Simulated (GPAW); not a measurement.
Crystal: Cd2SeS.

```
Cd Se S
1.0
     4.29765    0.00000    0.00000
    -2.14883    3.72188    0.00000
     0.00000    0.00000    7.00787
Cd Se S
2 1 1
Direct
  0.33333 0.66667 0.00964
  0.00000 0.00000 0.49023
  0.33333 0.66667 0.62575
  0.00000 0.00000 0.12238
```

The cell comes from a database or a generator and needn't be the stable form of this composition.

| Property | Result |
| --- | --- |
| Program | GPAW 26.7.0 |
| Task | relaxation of cell and atoms |
| Functional | PBEsol |
| Potentials or basis | PAW data sets generated in the run's folder for this functional |
| Cutoff | 600 eV |
| Basis | pw |
| k mesh | 5 × 5 × 3 |
| Occupations | fermi-dirac, width 0.05 eV |
| Spin | no spin polarisation |

At the start: pressure -3.1 GPa; volume 28.02 Å³/atom.

Problem. How do energy, volume and symmetry change on relaxing?

Solution. Over 6 steps the energy falls by 17.6 meV/atom and the volume is 26.29 Å³/atom (-6.2 %); space group P3m1 (No. 156, to 0.05 Å).

The path:
```
step  energy change (eV)  largest force (eV/Å)  pressure (GPa)  volume (Å³)
   1              0.0000                0.0316           -3.12       112.09
   2             -0.0121                0.0305           -2.87       111.44
   3             -0.0695                0.0617            0.31       104.65
   4             -0.0702                0.0477           -0.02       105.25
   5             -0.0703                0.0415           -0.02       105.23
   6             -0.0705                0.0141            0.00       105.17
```

Final structure:
```xyz
4
Lattice="4.2073 0.0000 0.0000 -2.1037 3.6437 0.0000 0.0000 0.0000 6.8602" Properties=species:S:1:pos:R:3 pbc="T T T"
Cd    0.0000    2.4291    0.0723
Cd    0.0000    0.0000    3.3557
Se    0.0000    2.4291    4.2997
S     0.0000    0.0000    0.8338
```

Caveat: the real-space grid changes only in steps as the cell moves.

Timing: the PBEsol cell relaxation behind this (4 atoms in its input) took 57 s (wall time) on one thread of AMD EPYC 9R45 (Zen 5). The host was shared with other jobs.
